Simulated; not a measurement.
**TiNi: equation of state with PBE**

Crystal: TiNi.

```
Ni Ti
1.0
     2.98807    0.00000    0.00000
     0.00000    2.98807    0.00000
     0.00000    0.00000    2.98807
Ni Ti
1 1
Direct
  0.00000 0.00000 0.00000
  0.50000 0.50000 0.50000
```

The cell comes from a database or a generator and needn't be the stable form of this composition.

```
Program             : unnamed code
Task                : equation of state
Functional          : PBE
Potentials or basis : built-in PAW
Cutoff              : 420 eV
Density cutoff      : 1680 eV
k mesh              : 9 × 9 × 9
Occupations         : fermi-dirac, width 0.05 eV
Spin                : collinear spin, ferromagnetic start
Starting moments    : [1.0, 1.0] μB
```

```json
{
 "Equilibrium volume": "13.65 Å³/atom",
 "Bulk modulus": "159 GPa",
 "Pressure derivative of the bulk modulus": "4.2"
}
```

Energy against volume, from the lowest point:
```
volume (Å³/atom)  energy (meV/atom)
          12.539              51.66
          12.806              28.67
          13.073              12.85
          13.340               3.51
          13.606               0.00
          13.873               1.76
          14.140               8.27
```

All runs of the series together: 36 s on 1 thread of Arm Neoverse V1, with other jobs on the host.
